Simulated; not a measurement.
The system is BiBrO.

```xyz
6
Lattice="3.9160 0.0000 0.0000 0.0000 3.9160 0.0000 0.0000 0.0000 8.0770" Properties=species:S:1:pos:R:3 pbc="T T T"
Bi    1.9580    0.0000    6.8331
Bi    0.0000    1.9580    1.2439
Br    1.9580    0.0000    2.8027
Br    0.0000    1.9580    5.2743
O     1.9580    1.9580    0.0000
O     0.0000    0.0000    0.0000
```

```yaml
Program: an electronic-structure code
Task: relaxation of cell and atoms
Functional: RPBE
Potentials_or_basis: built-in PAW
Cutoff: "420 eV (not typed: the program's choice for these potentials)"
k_mesh: 7 × 7 × 4
Occupations: fermi-dirac, width 0.05 eV
Spin: no spin polarisation
```

At the start: volume 20.64 Å³/atom.

Question: How do energy, volume and symmetry change on relaxing?

Answer: It ends after 20 steps and the volume is 27.28 Å³/atom (+32.1 %); space group P4/nmm (No. 129, to 0.05 Å).

Step by step:
```csv
step,energy change (eV),largest force (eV/Å),volume (Å³)
1,0.0000,0.5329,123.86
2,-0.1866,0.2382,139.59
3,-0.2513,0.0766,139.69
4,-0.2708,0.0555,142.41
5,-0.2711,0.0140,143.40
6,-0.2711,0.0134,143.52
7,-0.2711,0.0021,143.54
8,-0.3378,0.0075,143.54
9,-0.3601,0.0330,148.61
10,-0.3607,0.0142,155.17
11,-0.3617,0.0016,154.71
12,-0.3860,0.0064,154.71
13,-0.3877,0.0174,157.62
14,-0.3849,0.0050,161.06
15,-0.3855,0.0022,160.66
16,-0.3938,0.0012,160.66
17,-0.3926,0.0184,162.76
18,-0.3920,0.0245,163.38
19,-0.3918,0.0013,163.68
20,-0.3951,0.0008,163.68
```

Final structure:
```xyz
6
Lattice="3.9868 0.0000 0.0000 0.0000 3.9868 0.0000 0.0000 0.0000 10.2976" Properties=species:S:1:pos:R:3 pbc="T T T"
Bi    1.9934    0.0000    9.0267
Bi    0.0000    1.9934    1.2709
Br    1.9934    0.0000    2.9213
Br    0.0000    1.9934    7.3762
O     1.9934    1.9934    0.0000
O     0.0000    0.0000    0.0000
```

Caveat: the volume moved by over 15 %; the plane-wave basis is chosen anew once the cell has moved, so the energies of steps on either side of that aren't comparable; this functional lacks dispersion, which binds the layers, so the pressure and a relaxed spacing across them are unreliable, and here the layers came unbound; the volume moved by +32 % from the deposited cell, more than functionals usually miss; the PAW data sets come from PBE, with cores solved anew for the run's functional, which leaves a small shift of forces and pressure.

Time and hardware: the RPBE cell relaxation behind this (6 atoms in its input) took 51 s (wall time) on 2 threads of Intel Xeon 6975P-C (Granite Rapids), with a peak memory of 0.57 GiB. Launch command: `dft run input.yaml --threads 2 --pin off --max-ram 5632MiB --backend cpu --events-out ev --progress --plain --runs-dir out`. The host was shared, and the program was a development build.
